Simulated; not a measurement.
Crystal: TaF3.

```
Ta F
1.0
     3.90120    0.00000    0.00000
     0.00000    3.90120    0.00000
     0.00000    0.00000    3.90120
Ta F
1 3
Direct
  0.00000 0.00000 0.00000
  0.00000 0.00000 0.50000
  0.00000 0.50000 0.00000
  0.50000 0.00000 0.00000
```

- Program: an electronic-structure code
- Task: relaxation of cell and atoms
- Functional: PBEsol
- Potentials or basis: all-electron LAPW, scalar-relativistic
- Basis error allowed: 0.002 eV/atom
- k mesh: 7 × 7 × 7
- Occupations: fermi-dirac, width 0.05 eV
- Spin: no spin polarisation

At the start: volume 14.84 Å³/atom.

Problem. Where does the relaxation end?

Solution. Over 5 steps the energy falls by 119.6 meV/atom and the volume is 16.96 Å³/atom (+14.2 %); space group Pm-3m (No. 221, to 0.05 Å).

Step by step:
| step | energy change (eV) | largest force (eV/Å) | volume (Å³) |
| --- | --- | --- | --- |
| 1 | 0.0000 | 0.0000 | 59.37 |
| 2 | -0.4613 | 0.0000 | 66.05 |
| 3 | -0.4779 | 0.0000 | 67.46 |
| 4 | -0.4785 | 0.0000 | 67.82 |
| 5 | -0.4785 | 0.0000 | 67.82 |

Final structure:
```
Ta F
1.0
     4.07805    0.00000    0.00000
     0.00000    4.07805    0.00000
     0.00000    0.00000    4.07805
Ta F
1 3
Direct
  0.00000 0.00000 0.00000
  0.00000 0.00000 0.50000
  0.00000 0.50000 0.00000
  0.50000 0.00000 0.00000
```

The PBEsol cell relaxation behind this (4 atoms in its input) took 56 s of wall time on 2 threads of Arm Neoverse V1, with a peak memory of 0.47 GiB. Command: `dft run input.yaml --threads 2 --pin off --max-ram 8192MiB --backend cpu --events-out ev --progress --plain --runs-dir out`. The host was shared with other jobs. The program was a development build.
